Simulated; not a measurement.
ZrRh: reading a single point

```yaml
crystal:
  lattice:
    - [3.23560, 0.00000, 0.00000]
    - [0.00000, 3.23560, 0.00000]
    - [0.00000, 0.00000, 3.23560]
  atoms:
    - { symbol: Rh, position: [0.00000, 0.00000, 0.00000] }
    - { symbol: Zr, position: [0.50000, 0.50000, 0.50000] }
```

The numbers come from plane-wave PAW DFT: PBE, no spin polarisation, 420 eV, 10×10×10 Γ-centred k points, gaussian occupations (width 0.2273 eV). Nothing was relaxed.

(1) Which element gives electrons and which takes them?

(2) What happens at the Fermi level?

(3) What does the stress say?

(4) Describe some of the short contacts.

Origin: a database entry at a rescaled volume. Caveats: wide smearing.

Answers

(1) Bader charges in e: Zr +1.42, Rh -1.42. In the mean Zr gives up most and Rh takes most.

(2) It is a metal, with about 1.9 states/eV a cell as the mean within 0.25 eV of the Fermi level, mostly Zr d (49 %) and Rh d (38 %).

(3) The pressure is 10.0 GPa (compression positive), so with the atoms held at these fractions the cell would first expand.

(4) Rh–Zr at 2.80 Å: least valence density 0.29 e/Å³ and ELF 0.20 there. Rh–Rh at 3.24 Å: least valence density 0.22 e/Å³ and ELF 0.34 there. Zr–Zr at 3.24 Å: least valence density 0.16 e/Å³ and ELF 0.19 there. These are pseudo-fields; inside the PAW spheres they differ from the all-electron ones.

Timing: the run behind this (2 atoms in its input) needed 12 s of wall time on one thread (processor not recorded). The program was a development build.
